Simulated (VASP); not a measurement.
Set up this calculation in VASP 6.6.1, as the native input.

* Task: single point
* Functional: PBE
* Potentials or basis: VASP PAW PBE potentials, release 64 (La, Te)
* Cutoff: 520 eV
* k mesh: 7 × 7 × 7
* Occupations: gaussian, width 0.022 eV
* Spin: no spin polarisation
* Further INCAR settings: ALGO = Fast; EDIFF = 1e-06; NBANDS = 16

The structure of LaTe lies in POSCAR:

```
LaTe
1.0
    0.0000000000      3.2180000000      3.2180000000
    3.2180000000      0.0000000000      3.2180000000
    3.2180000000      3.2180000000      0.0000000000
La Te
1 1
Direct
    0.0000000000      0.0000000000      0.0000000000
    0.5000000000      0.5000000000      0.5000000000
```

These files were run (other wordings do the same):

INCAR

```
PREC = Accurate ; ENCUT = 520
EDIFF = 1E-6 ; ISMEAR = 0
SIGMA = 0.022 ; LREAL = False
LASPH = True ; NELM = 80
ALGO = Fast ; ISIF = 2
LWAVE = False ; LCHARG = False
GGA = PE ; NBANDS = 16
```

KPOINTS

```
regular mesh
0
Gamma
  7 7 7
```

Potentials or basis: VASP PAW PBE potentials, release 64 (La, Te).

The run is started by

```bash
$ cat potpaw_PBE.64/La/POTCAR potpaw_PBE.64/Te/POTCAR > POTCAR
$ mpirun -np 1 vasp_std > vasp.out
```

It gave:

```
Pressure               : 1.3 GPa
Band gap on the k mesh : none (metal or under the smearing width)
```

Run time: 61 s on 1 thread of Intel(R) Xeon(R) Platinum 8259CL CPU @ 2.50GHz (Skylake/Cascade Lake), with other jobs on the host, peak memory 0.22 GiB.
